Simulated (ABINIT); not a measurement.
# ZnS (F-43m) in ABINIT: further runs

One crystal, ZnS, is run at these levels: revPBE, revPBE+D3, LDA-PZ, PBE+D3; tasks: equation of state.

Everything below comes from runs of ABINIT 10.8.3 (patched build). Logs are shortened: lines on timing, memory, paths and dates and some standing lists are left out, and cuts for length are marked. The log counts tension as positive stress, the text compression.

**The experiment to reproduce.**

“Electronic, vibrational, and thermodynamic properties of ZnS (zincblende and rocksalt structure)”, 2009, arxiv:0911.5022 quotes, for a bulk crystal of ZnS: bulk modulus 76.9 GPa.

How close the calculation comes is told below.

## Step 1: The crystal as given

Symmetry: F-43m, No. 216, cubic system. The conventional cell has a = 5.404 Å, b = 5.404 Å, c = 5.404 Å, α = 90.00°, β = 90.00°, γ = 90.00°. Zn (site symmetry -43m) has 4 S at 2.34 Å as nearest neighbours. S (site symmetry -43m) is surrounded by 4 Zn at 2.34 Å.

## Step 2: Equation of state, revPBE

Contents of run.abi:

```
# Datasets: one volume each
ndtset 7
getwfk -1
scalecart1 3*0.9795861087
scalecart2 3*0.9864848297
scalecart3 3*0.9932883884
scalecart4 3*1.0000000000
scalecart5 3*1.0066227096
scalecart6 3*1.0131594038
scalecart7 3*1.0196128224

# Pseudopotentials
pp_dirpath "./"
pseudos "Zn.GGA_PBE-JTH.xml, S.GGA_PBE-JTH.xml"

# Structure
acell 3*1.0
rprim
     0.0000000000     5.1060399887     5.1060399887
     5.1060399887     0.0000000000     5.1060399887
     5.1060399887     5.1060399887     0.0000000000
ntypat 2
znucl 30 16
natom 2
typat 1 2
xred
     0.7500000000     0.7500000000     0.7500000000
     0.0000000000     0.0000000000     0.0000000000

# Plane-wave basis
ecut 20.0
pawecutdg 40.0

# k points
kptopt 1
ngkpt 9 9 9
nshiftk 1
shiftk 0.0 0.0 0.0

# Exchange and correlation
ixc 14

# Bands and occupations
nband 13
occopt 3
tsmear 0.05 eV

# SCF cycle
nstep 100
tolvrs 1.0e-9

# Output
iomode 3
prtwf 1
prtden 0
prteig 0
prtebands 0
```

Potentials or basis: JTH PAW PBE v2.0.

On the command line:

```
$ abinit run.abi > log 2>&1
```

run.abo:

```text
.Version 10.8.3 of ABINIT
 DATASET    1 : space group F-4 3 m (#216); Bravais cF (face-center cubic)
================================================================================
 Values of the parameters that define the memory need for DATASET  1.
     intxc =       0    ionmov =       0      iscf =      17    lmnmax =      18
     lnmax =       6     mgfft =      30  mpssoang =       3    mqgrid =    3001
     natom =       2  nloc_mem =       2    nspden =       1   nspinor =       1
    nsppol =       1      nsym =      24    n1xccc =       1    ntypat =       2
    occopt =       3   xclevel =       2
       mpw =        1083          nfft =       27000          nkpt =          35
 PAW method is used; the additional fine FFT grid is defined by:
   mgfftf=        45    nfftf =     91125
================================================================================
================================================================================
[... 71 lines left out ...]
 DATASET    7 : space group F-4 3 m (#216); Bravais cF (face-center cubic)
================================================================================
 Values of the parameters that define the memory need for DATASET  7.
     intxc =       0    ionmov =       0      iscf =      17    lmnmax =      18
     lnmax =       6     mgfft =      30  mpssoang =       3    mqgrid =    3001
     natom =       2  nloc_mem =       2    nspden =       1   nspinor =       1
    nsppol =       1      nsym =      24    n1xccc =       1    ntypat =       2
    occopt =       3   xclevel =       2
       mpw =        1222          nfft =       27000          nkpt =          35
 PAW method is used; the additional fine FFT grid is defined by:
   mgfftf=        45    nfftf =     91125
================================================================================
================================================================================

--------------------------------------------------------------------------------
------------- Echo of variables that govern the present computation ------------
--------------------------------------------------------------------------------
 -outvars: echo values of preprocessed input variables --------
            acell      1.0000000000E+00  1.0000000000E+00  1.0000000000E+00 Bohr
              amu      6.53900000E+01  3.20660000E+01
             ecut      2.00000000E+01 Hartree
           getwfk          -1
              ixc          14
           jdtset        1    2    3    4    5    6    7
         kptrlatt        9    0    0      0    9    0      0    0    9
          kptrlen1     6.36625949E+01
          kptrlen2     6.41109378E+01
          kptrlen3     6.45530962E+01
          kptrlen4     6.49892790E+01
          kptrlen5     6.54196841E+01
          kptrlen6     6.58444992E+01
          kptrlen7     6.62639022E+01
            natom           2
            nband          13
           ndtset           7
            ngfft          30      30      30
          ngfftdg          45      45      45
             nkpt          35
            nstep         100
             nsym          24
           ntypat           2
           occopt           3
        pawecutdg      4.00000000E+01 Hartree
         pawxcdev           0
           prtden           0
        prtebands           0
           prteig           0
            rprim1     0.0000000000E+00  5.0018058434E+00  5.0018058434E+00
                       5.0018058434E+00  0.0000000000E+00  5.0018058434E+00
                       5.0018058434E+00  5.0018058434E+00  0.0000000000E+00
            rprim2     0.0000000000E+00  5.0370309887E+00  5.0370309887E+00
                       5.0370309887E+00  0.0000000000E+00  5.0370309887E+00
                       5.0370309887E+00  5.0370309887E+00  0.0000000000E+00
            rprim3     0.0000000000E+00  5.0717702315E+00  5.0717702315E+00
                       5.0717702315E+00  0.0000000000E+00  5.0717702315E+00
                       5.0717702315E+00  5.0717702315E+00  0.0000000000E+00
            rprim4     0.0000000000E+00  5.1060399887E+00  5.1060399887E+00
                       5.1060399887E+00  0.0000000000E+00  5.1060399887E+00
                       5.1060399887E+00  5.1060399887E+00  0.0000000000E+00
            rprim5     0.0000000000E+00  5.1398558088E+00  5.1398558088E+00
                       5.1398558088E+00  0.0000000000E+00  5.1398558088E+00
                       5.1398558088E+00  5.1398558088E+00  0.0000000000E+00
            rprim6     0.0000000000E+00  5.1732324307E+00  5.1732324307E+00
                       5.1732324307E+00  0.0000000000E+00  5.1732324307E+00
                       5.1732324307E+00  5.1732324307E+00  0.0000000000E+00
            rprim7     0.0000000000E+00  5.2061838442E+00  5.2061838442E+00
                       5.2061838442E+00  0.0000000000E+00  5.2061838442E+00
                       5.2061838442E+00  5.2061838442E+00  0.0000000000E+00
          spgroup         216
           tolvrs      1.00000000E-09
           tsmear      1.83746611E-03 Hartree
            typat      1  2
           useylm           1
           xangst1     3.9702624958E+00  3.9702624958E+00  3.9702624958E+00
                       0.0000000000E+00  0.0000000000E+00  0.0000000000E+00
           xangst2     3.9982230120E+00  3.9982230120E+00  3.9982230120E+00
                       0.0000000000E+00  0.0000000000E+00  0.0000000000E+00
           xangst3     4.0257978354E+00  4.0257978354E+00  4.0257978354E+00
                       0.0000000000E+00  0.0000000000E+00  0.0000000000E+00
           xangst4     4.0529999972E+00  4.0529999972E+00  4.0529999972E+00
                       0.0000000000E+00  0.0000000000E+00  0.0000000000E+00
           xangst5     4.0798418392E+00  4.0798418392E+00  4.0798418392E+00
                       0.0000000000E+00  0.0000000000E+00  0.0000000000E+00
           xangst6     4.1063350608E+00  4.1063350608E+00  4.1063350608E+00
                       0.0000000000E+00  0.0000000000E+00  0.0000000000E+00
           xangst7     4.1324907664E+00  4.1324907664E+00  4.1324907664E+00
                       0.0000000000E+00  0.0000000000E+00  0.0000000000E+00
            xcart1     7.5027087651E+00  7.5027087651E+00  7.5027087651E+00
                       0.0000000000E+00  0.0000000000E+00  0.0000000000E+00
            xcart2     7.5555464830E+00  7.5555464830E+00  7.5555464830E+00
                       0.0000000000E+00  0.0000000000E+00  0.0000000000E+00
            xcart3     7.6076553472E+00  7.6076553472E+00  7.6076553472E+00
                       0.0000000000E+00  0.0000000000E+00  0.0000000000E+00
            xcart4     7.6590599831E+00  7.6590599831E+00  7.6590599831E+00
                       0.0000000000E+00  0.0000000000E+00  0.0000000000E+00
            xcart5     7.7097837131E+00  7.7097837131E+00  7.7097837131E+00
                       0.0000000000E+00  0.0000000000E+00  0.0000000000E+00
            xcart6     7.7598486461E+00  7.7598486461E+00  7.7598486461E+00
                       0.0000000000E+00  0.0000000000E+00  0.0000000000E+00
            xcart7     7.8092757662E+00  7.8092757662E+00  7.8092757662E+00
                       0.0000000000E+00  0.0000000000E+00  0.0000000000E+00
             xred      7.5000000000E-01  7.5000000000E-01  7.5000000000E-01
                       0.0000000000E+00  0.0000000000E+00  0.0000000000E+00
            znucl       30.00000   16.00000

================================================================================

 chkinp: Checking input parameters for consistency, jdtset=   1.

 chkinp: Checking input parameters for consistency, jdtset=   2.

 chkinp: Checking input parameters for consistency, jdtset=   3.

 chkinp: Checking input parameters for consistency, jdtset=   4.
[... 31 lines left out ...]
 getcut: wavevector=  0.0000  0.0000  0.0000  ngfft=  30  30  30
         ecut(hartree)=     20.000   => boxcut(ratio)=   2.10902

 Fine grid specifications (used for densities):

 getcut: wavevector=  0.0000  0.0000  0.0000  ngfft=  45  45  45
         ecut(hartree)=     40.000   => boxcut(ratio)=   2.18482

--- Pseudopotential description ------------------------------------------------
- pspini: atom type   1  psp file is ./Zn.GGA_PBE-JTH.xml
 Pseudopotential format is: paw10
 basis_size (lnmax)=  6 (lmn_size= 18), orbitals=   0   0   1   1   2   2
 Spheres core radius: rc_sph= 2.30769763
 Shapefunction is SIN type: shapef(r)=[sin(pi*r/rshp)/(pi*r/rshp)]**2
 Radius for shape functions =  1.80965103
 Compensation charge density is not taken into account in XC energy/potential

- pspini: atom type   2  psp file is ./S.GGA_PBE-JTH.xml
 Pseudopotential format is: paw10
 basis_size (lnmax)=  4 (lmn_size=  8), orbitals=   0   0   1   1
 Spheres core radius: rc_sph= 1.90380259
 Shapefunction is SIN type: shapef(r)=[sin(pi*r/rshp)/(pi*r/rshp)]**2
 Radius for shape functions =  1.40128485
 Compensation charge density is not taken into account in XC energy/potential

   2.06649828E+02                                ecore*ucvol(ha*bohr**3)
--------------------------------------------------------------------------------

[... 7 lines left out ...]

     iter   Etot(hartree)      deltaE(h)  residm     nres2
 ETOT  1  -74.405632782760    -7.441E+01 3.069E+00 3.611E+00
 ETOT  2  -74.620223402912    -2.146E-01 4.277E-01 1.303E+00
 ETOT  3  -74.615559519988     4.664E-03 1.905E-01 3.259E-01
 ETOT  4  -74.614959169546     6.004E-04 6.020E-02 9.990E-02
 ETOT  5  -74.615740066327    -7.809E-04 2.164E-02 9.366E-02
 ETOT  6  -74.616149624553    -4.096E-04 4.533E-03 6.516E-02
 ETOT  7  -74.615931502741     2.181E-04 7.548E-03 2.731E-03
 ETOT  8  -74.615983133963    -5.163E-05 8.403E-03 7.710E-04
 ETOT  9  -74.615998206348    -1.507E-05 6.180E-03 1.874E-03
 ETOT 10  -74.615999732208    -1.526E-06 6.806E-03 2.755E-03
[... 1350 lines left out ...]
 Cartesian components of stress tensor (hartree/bohr^3)
  sigma(1 1)=  3.71585754E-05  sigma(3 2)=  0.00000000E+00
  sigma(2 2)=  3.71585754E-05  sigma(3 1)=  0.00000000E+00
  sigma(3 3)=  3.71585754E-05  sigma(2 1)=  0.00000000E+00

-Cartesian components of stress tensor (GPa)         [Pressure= -1.0932E+00 GPa]
- sigma(1 1)=  1.09324303E+00  sigma(3 2)=  0.00000000E+00
- sigma(2 2)=  1.09324303E+00  sigma(3 1)=  0.00000000E+00
- sigma(3 3)=  1.09324303E+00  sigma(2 1)=  0.00000000E+00

== END DATASET(S) ==============================================================
================================================================================

 -outvars: echo values of variables after computation  --------
            acell      1.0000000000E+00  1.0000000000E+00  1.0000000000E+00 Bohr
           etotal1    -7.4615994857E+01
           etotal2    -7.4617432903E+01
           etotal3    -7.4618515800E+01
           etotal4    -7.4619281447E+01
           etotal5    -7.4619756796E+01
           etotal6    -7.4619976525E+01
           etotal7    -7.4619963162E+01
            fcart1     6.7291826879E-30  2.8032714918E-46 -6.7291826879E-30
                      -6.7291826879E-30 -2.8032714918E-46  6.7291826879E-30
            fcart2    -5.3456991414E-29 -2.6728495707E-29  1.0691398283E-28
                       5.3456991414E-29  2.6728495707E-29 -1.0691398283E-28
            fcart3    -0.0000000000E+00 -0.0000000000E+00 -0.0000000000E+00
                      -0.0000000000E+00 -0.0000000000E+00 -0.0000000000E+00
            fcart4    -0.0000000000E+00 -0.0000000000E+00 -0.0000000000E+00
                      -0.0000000000E+00 -0.0000000000E+00 -0.0000000000E+00
            fcart5     6.5484454315E-30 -8.1855567894E-30  6.5484454315E-30
                      -6.5484454315E-30  8.1855567894E-30 -6.5484454315E-30
            fcart6    -0.0000000000E+00 -0.0000000000E+00 -0.0000000000E+00
                      -0.0000000000E+00 -0.0000000000E+00 -0.0000000000E+00
            fcart7    -3.8790099962E-29 -6.4650166604E-30  3.8790099962E-29
                       3.8790099962E-29  6.4650166604E-30 -3.8790099962E-29
            rprim1     0.0000000000E+00  5.0018058434E+00  5.0018058434E+00
[... 30 lines left out ...]
           strten6    -4.0541154996E-06 -4.0541154996E-06 -4.0541154996E-06
                       0.0000000000E+00  0.0000000000E+00  0.0000000000E+00
           strten7     3.7158575412E-05  3.7158575412E-05  3.7158575412E-05
                       0.0000000000E+00  0.0000000000E+00  0.0000000000E+00
           xangst1     3.9702624958E+00  3.9702624958E+00  3.9702624958E+00
                       0.0000000000E+00  0.0000000000E+00  0.0000000000E+00
           xangst2     3.9982230120E+00  3.9982230120E+00  3.9982230120E+00
                       0.0000000000E+00  0.0000000000E+00  0.0000000000E+00
           xangst3     4.0257978354E+00  4.0257978354E+00  4.0257978354E+00
                       0.0000000000E+00  0.0000000000E+00  0.0000000000E+00
           xangst4     4.0529999972E+00  4.0529999972E+00  4.0529999972E+00
                       0.0000000000E+00  0.0000000000E+00  0.0000000000E+00
           xangst5     4.0798418392E+00  4.0798418392E+00  4.0798418392E+00
                       0.0000000000E+00  0.0000000000E+00  0.0000000000E+00
           xangst6     4.1063350608E+00  4.1063350608E+00  4.1063350608E+00
                       0.0000000000E+00  0.0000000000E+00  0.0000000000E+00
           xangst7     4.1324907664E+00  4.1324907664E+00  4.1324907664E+00
                       0.0000000000E+00  0.0000000000E+00  0.0000000000E+00
             xred      7.5000000000E-01  7.5000000000E-01  7.5000000000E-01
                       0.0000000000E+00  0.0000000000E+00  0.0000000000E+00
 Calculation completed.
```

It took 2.8 min on 1 thread of Intel Xeon 6975P-C (Granite Rapids), shared host; peak memory 0.14 GiB.

What came out:

| Property | Result |
| --- | --- |
| Equilibrium volume | 20.69 Å³/atom |
| Bulk modulus | 64 GPa |
| Pressure derivative of the bulk modulus | 4.5 |

Energy against volume, from the lowest point:
```tsv
volume (Å³/atom)	energy (meV/atom)
18.543	54.17
18.938	34.61
19.332	19.87
19.727	9.46
20.121	2.99
20.516	0.00
20.910	0.18
```

Caveat: the cutoff is too short for stress, so the log's stress isn't used; pressures at fixed basis lie under the slope of the energies; the PAW data sets were made with another functional, which shifts forces and pressure a little. revPBE gives volumes clearly too large for solids.

## Step 3: Equation of state, revPBE+D3

Changes to run.abi since step 2:

```diff
@@ -16,7 +16,7 @@
 # Structure
-acell 3*1.0
+acell 3*1.0 Angstrom
 rprim
-     0.0000000000     5.1060399887     5.1060399887
-     5.1060399887     0.0000000000     5.1060399887
-     5.1060399887     5.1060399887     0.0000000000
+     0.0000000000     2.7020000000     2.7020000000
+     2.7020000000     0.0000000000     2.7020000000
+     2.7020000000     2.7020000000     0.0000000000
 ntypat 2
@@ -30,3 +30,3 @@
 # Plane-wave basis
-ecut 20.0
+ecut 544.227725 eV
 pawecutdg 40.0
@@ -41,2 +41,3 @@
 ixc 14
+vdw_xc 6
 
@@ -57 +58,2 @@
 prtebands 0
+enunit 1
```

Potentials or basis: JTH PAW PBE v2.0.

On the command line:

```
$ abinit run.abi > log 2>&1
```

run.abo:

```text
.Version 10.8.3 of ABINIT
 DATASET    1 : space group F-4 3 m (#216); Bravais cF (face-center cubic)
================================================================================
 Values of the parameters that define the memory need for DATASET  1.
     intxc =       0    ionmov =       0      iscf =      17    lmnmax =      18
     lnmax =       6     mgfft =      30  mpssoang =       3    mqgrid =    3001
     natom =       2  nloc_mem =       2    nspden =       1   nspinor =       1
    nsppol =       1      nsym =      24    n1xccc =       1    ntypat =       2
    occopt =       3   xclevel =       2
       mpw =        1083          nfft =       27000          nkpt =          35
 PAW method is used; the additional fine FFT grid is defined by:
   mgfftf=        45    nfftf =     91125
================================================================================
================================================================================
[... 71 lines left out ...]
 DATASET    7 : space group F-4 3 m (#216); Bravais cF (face-center cubic)
[... 1568 lines left out ...]
                      -9.8877208191E-30 -9.8877208191E-30  2.9663162457E-29
            fcart5     2.2719484027E-47 -8.1855567838E-31 -2.2719484027E-47
                      -2.2719484027E-47  8.1855567838E-31  2.2719484027E-47
[... 38 lines left out ...]
                       0.0000000000E+00  0.0000000000E+00  0.0000000000E+00
           xangst1     3.9702624986E+00  3.9702624986E+00  3.9702624986E+00
                       0.0000000000E+00  0.0000000000E+00  0.0000000000E+00
           xangst2     3.9982230148E+00  3.9982230148E+00  3.9982230148E+00
                       0.0000000000E+00  0.0000000000E+00  0.0000000000E+00
           xangst3     4.0257978382E+00  4.0257978382E+00  4.0257978382E+00
                       0.0000000000E+00  0.0000000000E+00  0.0000000000E+00
           xangst4     4.0530000000E+00  4.0530000000E+00  4.0530000000E+00
                       0.0000000000E+00  0.0000000000E+00  0.0000000000E+00
           xangst5     4.0798418420E+00  4.0798418420E+00  4.0798418420E+00
                       0.0000000000E+00  0.0000000000E+00  0.0000000000E+00
           xangst6     4.1063350636E+00  4.1063350636E+00  4.1063350636E+00
                       0.0000000000E+00  0.0000000000E+00  0.0000000000E+00
           xangst7     4.1324907692E+00  4.1324907692E+00  4.1324907692E+00
                       0.0000000000E+00  0.0000000000E+00  0.0000000000E+00
             xred      7.5000000000E-01  7.5000000000E-01  7.5000000000E-01
                       0.0000000000E+00  0.0000000000E+00  0.0000000000E+00
 Calculation completed.
```

Wall time 2.8 min (1 thread of Intel Xeon 6975P-C (Granite Rapids), shared host); peak memory 0.15 GiB.

What came out:

- Equilibrium volume: 19.19 Å³/atom
- Bulk modulus: 84 GPa
- Pressure derivative of the bulk modulus: 4.9

Energy against volume, from the lowest point:
| volume (Å³/atom) | energy (meV/atom) |
| --- | --- |
| 18.543 | 5.75 |
| 18.938 | 0.59 |
| 19.332 | 0.00 |
| 19.727 | 3.45 |
| 20.121 | 10.54 |
| 20.516 | 20.78 |
| 20.910 | 33.83 |

Caveat: the cutoff is too short for stress, so the log's stress isn't used; pressures at fixed basis lie under the slope of the energies; the PAW data sets were made with another functional, which shifts forces and pressure a little.

## Step 4: Equation of state, LDA-PZ

Contents of run.abi:

```
ndtset 7
getwfk -1
scalecart1 3*0.9795861087
scalecart2 3*0.9864848297
scalecart3 3*0.9932883884
scalecart4 3*1.0000000000
scalecart5 3*1.0066227096
scalecart6 3*1.0131594038
scalecart7 3*1.0196128224

pp_dirpath "./"
pseudos "Zn.LDA_PW-JTH.xml, S.LDA_PW-JTH.xml"

acell 3*1.0
rprim
     0.0000000000     5.1060399887     5.1060399887
     5.1060399887     0.0000000000     5.1060399887
     5.1060399887     5.1060399887     0.0000000000
ntypat 2
znucl 30 16
natom 2
typat 1 2
xred
     0.7500000000     0.7500000000     0.7500000000
     0.0000000000     0.0000000000     0.0000000000

ecut 20.0
pawecutdg 40.0

kptopt 1
ngkpt 9 9 9
nshiftk 1
shiftk 0.0 0.0 0.0

ixc 2

nband 13
occopt 3
tsmear 0.05 eV

nstep 100
tolvrs 1.0e-9

iomode 3
prtwf 1
prtden 0
prteig 0
prtebands 0
```

Potentials or basis: JTH PAW LDA v2.0.

On the command line:

```
$ abinit run.abi > log 2>&1
```

It took 2 min on 1 thread of Intel Xeon 6975P-C (Granite Rapids), shared host; peak memory 0.13 GiB.

Results (log left out):

| Quantity | Value |
| --- | --- |
| Equilibrium volume | 18.58 Å³/atom (rough: see the caveat) |
| Bulk modulus | 87 GPa (rough) |

Energy against volume, from the lowest point:
```
volume (Å³/atom)  energy (meV/atom)
          18.543               0.00
          18.938               1.83
          19.332               7.77
          19.727              17.33
          20.121              30.17
          20.516              45.88
          20.910              64.16
```

Caveat: the cutoff is too short for stress, so the log's stress isn't used; pressures at fixed basis lie under the slope of the energies; the minimum lies near or beyond the end of the volumes run.

(Continued in part 2 of 2.)
